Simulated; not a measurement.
The cell is COD entry 9008744, as deposited and not checked against the literature; nothing was relaxed.

A run of the program printed the following.

```
Th: projections on atomic orbitals take those of the free atom 1s2 2s2 2p6 3s2 3p6 3d10 4s2 4p6 4d10 4f14 5s2 5p6 5d10 5f0 6s2 6p6 6d2 7s2, of charge +0.00 (hamiltonian.pseudopotentials.projection_atoms)
S: projections on atomic orbitals take those of the free atom 1s2 2s2 2p6 3s2 3p4, of charge +0.00 (hamiltonian.pseudopotentials.projection_atoms)
LAPW: plane waves up to 6.904 Å⁻¹, error target 1.0e-3 eV per atom; small_component_spin mean_spin; S in spheres of 1.293 Å, 14 of its electrons in bands, Dirac shells []; Th in spheres of 1.548 Å, 30 of its electrons in bands, Dirac shells []
Engine: dft
Pseudopotentials: kind: all_electron
Pseudopotential: Th, LAPW, valence charge 30, Koelling and Harmon's equation, gaussian nucleus
Pseudopotential: S, LAPW, valence charge 14, Koelling and Harmon's equation, gaussian nucleus
Functional definition: PBE
  parameter kappa = 0.804
  parameter beta = 0.06672455060314922
  exchange = pbe_x(kappa = kappa, mu = beta*pi^2/3)
  correlation = pbe_c(beta = beta)
Crystal: 2 atoms, lattice volume = 45.861 Å³
Basis set: ecut = 181.6171429631752 eV, 259 PW (Γ), exchange–correlation at level 2
Bands: 27, of which v1, the nominal top of the filled ones, is band 22 counted from 1 (21 counted from 0)
Symmetry: 48 space group operations
Space group: Fm-3m (ITA 225), of the structure as read, at distance tolerance 3.6e-5 Å
k-points: 20 of 343
Non-local potential: Th, projectors of the file, none
Non-local potential: S, projectors of the file, none
Initial density: superposition of atomic densities (chi_scale 0.1, normalization cell, long waves kept (reshape's long-wave potential 0.00 eV rms))
Initial wavefunctions: plane waves of lowest kinetic energy (no species holds an atomic orbital)
Functional: x = pbe(κ = 0.804, μ = 0.2195149727645171), c = pbe(β = 0.06672455060314922)
iter 1 solved again at ethr=5.70e-4 eV; its pass at ethr=1.00e-1 eV (dr2=2.51e-1 eV) is discarded
SCF iter   1: F=—  HF=-730169.292907 eV  |F-HF|=—  |Δ(HF+E_count)|=         —  Δρ=1.73e-2  dr2=2.51e-1  ethr=5.70e-4  ⟨swp⟩=2.5  Hψ=3598  notcnv=0
preconditioner: auto → none  [insulator: Δε(μ)=0.174 eV  Ē_g=12.076 eV  σ=0.030 eV  W_gap=0.61  n_scr=14 (ndim 8)  ℏωp=21.9 eV  f_vac=0.000  D(μ)=1.73/eV (n_scr^D=14)  ε∞_Penn≈4.3]
iter 2 solved again at ethr=1.77e-5 eV; its pass at ethr=5.70e-4 eV (dr2=7.77e-3 eV) is discarded
SCF iter   2: F=—  HF=-730169.196481 eV  |F-HF|=—  |Δ(HF+E_count)|=   9.64e-2  Δρ=3.79e-3  dr2=7.68e-3  ethr=1.77e-5  ⟨swp⟩=2.1  Hψ=2892  notcnv=0  defer=1
SCF iter   3: F=—  HF=-730169.195356 eV  |F-HF|=—  |Δ(HF+E_count)|=         —  Δρ=2.79e-3  dr2=6.72e-3  ethr=1.75e-5  ⟨swp⟩=3.0  Hψ=1805  notcnv=0
the basis was enlarged: its passes take 43.5 KiB over the memory plan, 1 of 1 planned eigensolver slots
SCF iter   4: F=—  HF=-730169.195042 eV  |F-HF|=—  |Δ(HF+E_count)|=   3.14e-4  Δρ=4.52e-4  dr2=5.19e-5  ethr=1.53e-5  ⟨swp⟩=2.3  Hψ=1719  notcnv=0
SCF iter   5: F=—  HF=-730169.194911 eV  |F-HF|=—  |Δ(HF+E_count)|=   1.31e-4  Δρ=1.13e-4  dr2=5.22e-6  ethr=1.18e-7  ⟨swp⟩=3.0  Hψ=1758  notcnv=0
SCF iter   6: F=—  HF=-730169.194914 eV  |F-HF|=—  |Δ(HF+E_count)|=   3.48e-6  Δρ=2.59e-5  dr2=2.11e-7  ethr=1.19e-8  ⟨swp⟩=3.0  Hψ=1702  notcnv=0
SCF iter   7: F=-730169.194915 eV  HF=-730169.194915 eV  |F-HF|=1.04e-8  |Δ(HF+E_count)|=   5.02e-7  Δρ=3.83e-6  dr2=4.59e-9  ethr=4.79e-10  ⟨swp⟩=3.0  Hψ=1746  notcnv=0
SCF 1 converged in 7 iterations: F = -730169.194915 eV  dr2 = 4.59e-9
NSCF: frozen V_eff on 99 k-points
SCF converged after 7 iterations
Free energy (F): -730169.194915 eV
Harris-Foulkes:  -730169.194915 eV  (|F-HF|=1.04e-8)
Internal energy: -730169.190005 eV  (E = F + TS)
E sigma→0 (E₀):  -730169.192460 eV
Entropy (-TS):   -0.004910 eV (-2.455 meV/atom)
Fermi energy:    19.386705 eV
--- Per-component energies (eV) ---
  E_band       = -3219.368655
  E_kinetic    = 869799.284534
  E_xc         = -13139.595817
  E_electrostatic = -1586828.878723  (all electrons and nuclei)
  E_smearing   = -0.004910  (= −TS)
  E_closure    = 0.000000  (closes the sum)
  E_atoms      = -730154.165084  (free atoms, spherical and without spin; not in F)
  Σ components = -730169.194915   (vs F -730169.194915, Δ=0.00e0)
  Basis errors (estimates in eV, not in F): energy 6.0e-4 per atom: plane waves 5.5e-4 (3.1e-4 summed), levels above the bands 1.5e-14, relativity 3.3e-8, radial functions 4.9e-5, core shells 3.0e-7; eigenvalues (radial functions only) 1.4e-6; not estimated: angular momenta, meshes, grids; target (lapw.basis_error) 1.0e-3; muffin-tin radii S 1.293 Å, Th 1.548 Å
--- Forces (eV/Å), atoms counted from 1 ---
  atom   1  Th     0.00000000     0.00000000     0.00000000
  atom   2  S     -0.00000000     0.00000000     0.00000000
  max |Σ_I F_I| component: 4.21e-30 eV/Å
--- Stress (GPa, compression-positive) ---
        2.109796       0.000000      -0.000000
        0.000000       2.109796      -0.000000
       -0.000000      -0.000000       2.109796
  P = ⅓ Tr σ = 2.1098 GPa (21.098 kbar)
--- Band table (eV; the first three rows and the last of 20) ---
  k-point 0: bands = ["-256.4834", "-187.7136", "-164.2794", "-164.2794", "-164.2794", "-132.4863", "-132.4863", "-132.4863", "-64.9034", "-64.9034", "-64.8879", "-64.8879", "-64.8879", "-20.5676", "1.7076", "1.7076", "1.7076", "4.3718", "15.1369", "15.1369", "15.1369", "18.7609", "18.7609", "18.7609", "19.9862", "19.9862", "20.0004"]
  k-point 1: bands = ["-256.4834", "-187.7136", "-164.2794", "-164.2794", "-164.2794", "-132.4863", "-132.4863", "-132.4863", "-64.9034", "-64.9034", "-64.8879", "-64.8878", "-64.8878", "-20.5555", "1.2336", "1.6911", "1.6911", "4.9311", "14.4133", "14.7378", "14.7378", "18.5432", "19.0467", "19.0467", "20.4721", "20.4721", "20.6448"]
  k-point 2: bands = ["-256.4834", "-187.7136", "-164.2794", "-164.2794", "-164.2794", "-132.4863", "-132.4863", "-132.4863", "-64.9034", "-64.9034", "-64.8878", "-64.8878", "-64.8878", "-20.5282", "0.4962", "1.6544", "1.6544", "5.8809", "13.1954", "14.0582", "14.0582", "18.7719", "19.7342", "19.7342", "21.0706", "21.0706", "21.3657"]
  k-point 19: bands = ["-256.4834", "-187.7136", "-164.2794", "-164.2794", "-164.2794", "-132.4863", "-132.4863", "-132.4863", "-64.9035", "-64.9034", "-64.8878", "-64.8878", "-64.8877", "-20.4842", "0.7370", "0.9192", "1.2684", "5.4961", "13.5122", "14.8181", "15.1856", "18.5292", "19.4034", "20.8879", "20.9969", "21.1864", "21.5417"]
--- Löwdin populations: 2 sites ---
  site symbol       q [e]
     0     Th     89.9735
     1      S     15.9251
  spilling = 0.000957 (of n_electrons = 106.000000)
```

The cell and starting positions:

```
CELL_PARAMETERS angstrom
0.00000 2.84100 2.84100
2.84100 0.00000 2.84100
2.84100 2.84100 0.00000
ATOMIC_POSITIONS crystal
Th 0.00000 0.00000 0.00000
S 0.50000 0.50000 0.50000
```

Parts of the input that the log doesn't repeat:

```yaml
  band_path:
    path:
      - [0.0, 0.0, 0.0]
      - [0.5, 0.0, 0.5]
      - [0.625, 0.25, 0.625]
      - [0.375, 0.375, 0.75]
      - [0.0, 0.0, 0.0]
      - [0.5, 0.5, 0.5]
      - [0.5, 0.25, 0.75]
      - [0.5, 0.0, 0.5]
    npoints: 14
output:
  forces: true
  stress: true
  eigenvalues: true
  fatbands: true
  populations: true
  dos: { projected: true, de: 0.2, e_range: [-14, 8] }
```

(1) Write the input that produced this log.

Answers

(1) 
```yaml
crystal:
  lattice:
    - [0.0, 2.841, 2.841]
    - [2.841, 0.0, 2.841]
    - [2.841, 2.841, 0.0]
  atoms:
    - { symbol: Th, position: [0.0, 0.0, 0.0] }
    - { symbol: S, position: [0.5, 0.5, 0.5] }
kpoints:
  mp_grid: { grid: [7, 7, 7] }
  band_path:
    path:
      - [0.0, 0.0, 0.0]
      - [0.5, 0.0, 0.5]
      - [0.625, 0.25, 0.625]
      - [0.375, 0.375, 0.75]
      - [0.0, 0.0, 0.0]
      - [0.5, 0.5, 0.5]
      - [0.5, 0.25, 0.75]
      - [0.5, 0.0, 0.5]
    npoints: 14
scf:
  occupations: { method: fermi_dirac, width: 0.03 }
hamiltonian:
  xc: pbe
  pseudopotentials: { kind: all_electron, lapw: { basis_error: 0.001 } }
output:
  forces: true
  stress: true
  eigenvalues: true
  fatbands: true
  populations: true
  dos: { projected: true, de: 0.2, e_range: [-14, 8] }
```
This is the input that was run; digits and keys that the log doesn't show could differ in an equivalent one.

Cost: the run behind this (2 atoms in its input) took 6.9 s of wall time on one thread of AMD EPYC 9R45 (Zen 5), with a peak memory of 0.31 GiB. Launch command: `dft run input.yaml --threads 1 --pin off --max-ram 2048MiB --backend cpu --events-out ev --progress --plain --runs-dir out`. The host was shared, so the time is rough. The program was a development build.
